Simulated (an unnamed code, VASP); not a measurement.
# GaN in two plane-wave programs, part 2 of 2

Aim: how closely do two programs agree when they are given the same cell, functional and k mesh? Of the first pair: The two relaxations start from unlike cells of this crystal (the structure described is the unnamed code's start), so only their ends are compared.

VASP 6.6.1 and the unnamed code.

So far: The structure; VASP: relaxation of cell and atoms, BLYP; the unnamed code: relaxation of cell and atoms, BLYP; Side by side.

### Step 5. The unnamed code: elastic constants, LDA

Level of this step: the unnamed code beside VASP: Kohn-Sham DFT, plane waves, LDA (unnamed code).

Elastic constants are differences of stresses under small strains, so they test the stress and the mesh.

The structure shown comes from an earlier run, which isn't shown and may have moved the atoms alone.

Input file input.yaml:

```yaml
crystal:
  lattice:
    - [3.151602223, 0.0, 0.0]
    - [-1.5758011115, 2.7293675877, 0.0]
    - [0.0, 0.0, 5.1381740696]
  atoms:
    - { symbol: Ga, position: [0.3333333333, 0.6666666667, 0.0042985458] }
    - { symbol: Ga, position: [0.6666666667, 0.3333333333, 0.5042985458] }
    - { symbol: "N", position: [0.3333333333, 0.6666666667, 0.3807014542] }
    - { symbol: "N", position: [0.6666666667, 0.3333333333, 0.8807014542] }
kpoints:
  mp_grid: { grid: [9, 9, 6] }
hamiltonian:
  xc: lda
scf:
  occupations: { method: gaussian, width: 0.02 }
output:
  forces: true
  stress: true
  eigenvalues: true
basis:
  ecutwfc: 590.0
elastic:
  mode: relaxed_ion
  stencil: two_point
```

The run is started by

```sh
> dft run input.yaml --threads 4 --pin off --max-ram 8192MiB --backend cpu --events-out ev --progress --plain --runs-dir out
```

Numbers of over 12 decimals in the logs are rounded to 6 here.

What it wrote:

```text
[...]
Crystal: 4 atoms, lattice volume = 44.198 Å³
Basis set: ecut = 590 eV, 1449 PW (Γ)
Bands: 22, of which v1, the nominal top of the filled ones, is band 18 counted from 1 (17 counted from 0)
Symmetry: 12 space group operations
[...]
k-points: 48 of 486 (time reversal used)
[...]
2.000e-3       0.8141       -8164.2067642       2    9664   1458   relax 3 steps, max|allowed force component| 1.74e-6 eV/Å
[...]
δ    σ_23 (GPa)             F (eV)   n_scf  n_hpsi   n_pw
    -2.000e-3      -0.1933       -8164.2069344       2   28163   1454   relax 3 steps, max|allowed force component| 1.79e-5 eV/Å
     2.000e-3       0.1933       -8164.2069344       2   27993   1454   relax 3 steps, max|allowed force component| 2.17e-5 eV/Å
[key lines of the parts left out:]
SCF converged after 11 iterations
Free energy (F): -8164.206988 eV
Fermi energy:    10.906959 eV
P = ⅓ Tr σ = 0.0069 GPa (0.069 kbar)
```

It took 79 s on 4 threads of Arm Neoverse V2, shared host; peak memory 0.64 GiB.

### Step 6. VASP: elastic constants, LDA

The same cell, functional (in two slightly different forms), mesh and smearing now go to VASP, with its own data sets.

Input file INCAR:

```
SYSTEM = GaN
PREC = Accurate
ENCUT = 600
EDIFF = 1E-08
NELM = 120
ISMEAR = 0
SIGMA = 0.02
LREAL = .FALSE.
ALGO = Normal
GGA = CA
NBANDS = 24
LORBIT = 11
LWAVE = .FALSE.
LCHARG = .FALSE.
ISIF = 3
IBRION = 6
NFREE = 2
POTIM = 0.015
NSW = 1
LASPH = .TRUE.
GGA_COMPAT = .FALSE.
EFERMI = MIDGAP
KPAR = 2
```

Input file POSCAR:

```
GaN
1.0
    3.1516022230      0.0000000000      0.0000000000
   -1.5758011115      2.7293675877      0.0000000000
    0.0000000000      0.0000000000      5.1381740696
Ga N
2 2
Direct
    0.3333333333      0.6666666667      0.0042985458
    0.6666666667      0.3333333333      0.5042985458
    0.3333333333      0.6666666667      0.3807014542
    0.6666666667      0.3333333333      0.8807014542
```

Input file KPOINTS:

```
Automatic mesh
0
Gamma
9 9 6
0 0 0
```

The projector-augmented-wave data sets are Ga_d and N (LDA family, release 64).

The run is started by

```sh
> mpirun -np 2 vasp_std
```

What it wrote:

```text
[banner, memory and clock lines left out]
running    2 mpi-ranks, on    1 nodes
[...]
LDA part: xc-table for (Slater(with rela. corr.)+CA(PZ))
 , standard interpolation
 POSCAR, INCAR and KPOINTS ok, starting setup
[...]
entering main loop
       N       E                     dE             d eps       ncg     rms          rms(c)
DAV:   1     0.283095313026E+03    0.28310E+03   -0.19699E+04  2464   0.306E+03
DAV:   2     0.239874230509E+01   -0.28070E+03   -0.26830E+03  2544   0.544E+02
DAV:   3    -0.310732145224E+02   -0.33472E+02   -0.33194E+02  2720   0.149E+02
DAV:   4    -0.320628792337E+02   -0.98966E+00   -0.98798E+00  2848   0.279E+01
[...]
DAV:  19    -0.279103182853E+02    0.33917E-06   -0.93947E-07  3648   0.808E-03    0.360E-03
DAV:  20    -0.279103182075E+02    0.77790E-07   -0.22294E-07  3536   0.433E-03    0.122E-03
DAV:  21    -0.279103181980E+02    0.95097E-08   -0.81075E-08  3408   0.256E-03
   1 F= -.27910318E+02 E0= -.27910318E+02  d E =0.000000E+00
[... from here on, the cycles between the ionic steps are left out ...]
   2 F= -.27901511E+02 E0= -.27901511E+02  d E =0.000000E+00
  13 F= -.27906763E+02 E0= -.27906763E+02  d E =0.000000E+00
  14 F= -.27908724E+02 E0= -.27908724E+02  d E =0.000000E+00
  15 F= -.27908724E+02 E0= -.27908724E+02  d E =0.000000E+00
  16 F= -.27907915E+02 E0= -.27907915E+02  d E =0.000000E+00
  17 F= -.27907955E+02 E0= -.27907955E+02  d E =0.000000E+00
  18 F= -.27908699E+02 E0= -.27908699E+02  d E =0.000000E+00
  19 F= -.27908699E+02 E0= -.27908699E+02  d E =0.000000E+00
  20 F= -.27908199E+02 E0= -.27908199E+02  d E =0.000000E+00
  21 F= -.27908161E+02 E0= -.27908161E+02  d E =0.000000E+00
 Finite differences progress:
  Degree of freedom:  10/ 10
  Displacement:        2/  2
  Total:              20/ 20
```

OUTCAR, selected parts (step 6):

```text
  Total        0.2035550      0.2035550      0.4622610     -0.0000000     -0.0000000      0.0000000
  in kB        7.3788741      7.3788741     16.7569730     -0.0000000     -0.0000000      0.0000000
  external PRESSURE =      10.5049071 kB  Pullay stress =       0.0000000 kB

 POSITION                                       TOTAL-FORCE (eV/Angst)
 -----------------------------------------------------------------------------------
     -0.00000      1.81958      0.02209         0.000000     -0.000000     -0.118259
      1.57580      0.90979      2.59117        -0.000000      0.000000     -0.076779
     -0.00000      1.81958      1.94111        -0.000000     -0.000000      0.291460
      1.57580      0.90979      4.52520        -0.000000      0.000000     -0.096422
 -----------------------------------------------------------------------------------
    total drift:                               -0.000000     -0.000000      0.000515

  FREE ENERGIE OF THE ION-ELECTRON SYSTEM (eV)
  ---------------------------------------------------
  free  energy   TOTEN  =       -27.9081607344 eV

  energy  without entropy=      -27.9081607344  energy(sigma->0) =      -27.90816073

[... 1 part as in an earlier step ...]

[... 2 further parts left out ...]
[key lines of the parts left out:]
E-fermi :   6.5187
```

The last energy, forces, stress and levels in OUTCAR belong to the last displaced cell, not to the cell of POSCAR.

Levels, forces or a CONTCAR printed for this step are those of its last displaced cell, not of the structure at rest.

### Step 7. Comparison

What differs besides the data sets and the points named for the pairs above, as far as they apply: the two LDA forms differ slightly; the cutoff is 590 eV in the unnamed code and 600 eV in VASP; VASP takes each elastic constant from one size of strain, the unnamed code from those that its log lists. Total energies have different zeros and are not compared.

Compared:

| quantity | unnamed code | VASP | difference |
| --- | --- | --- | --- |
| C11 (GPa) | 367.8 | 369.1 | -0.36 % |
| C22 (GPa) | 367.8 | 369.1 | -0.36 % |
| C33 (GPa) | 410.3 | 413.0 | -0.64 % |
| C12 (GPa) | 138.7 | 142.2 | -2.44 % |
| C13 (GPa) | 100.7 | 103.5 | -2.69 % |
| C23 (GPa) | 100.7 | 103.5 | -2.69 % |
| C44 (GPa) | 96.6 | 95.5 | +1.22 % |
| C55 (GPa) | 96.6 | 95.5 | +1.22 % |
| C66 (GPa) | 114.5 | 113.5 | +0.94 % |

### Step 8. What came out

```yaml
difference_in_volume_relaxation_of_cell_and_atoms_blyp: -0.57 %
difference_in_c13_elastic_constants_lda: -2.7 %
```

**Reading.** The difference in C13 is -2.7 % (elastic constants, LDA), within the 5 % picked in this series as the mark of a large difference. 1 further pair of this series is not shown here. How closely two codes agree says nothing of how well the functional describes the real material.

[Lines on the potential files, build, host, timing and source positions are cut from VASP's logs without a mark.]

[Logs are printed without paths, hosts, clocks, repeated set-up lines and the standing remarks that a program may print on its own settings, such as how far it seeks lower states.]

[Hosts, paths, dates, database ids (printed as entryN), source tags and the programs' standing remarks are cut or masked in the printed files.]

[VASP runs that did not converge can be left out without a line of their own.]
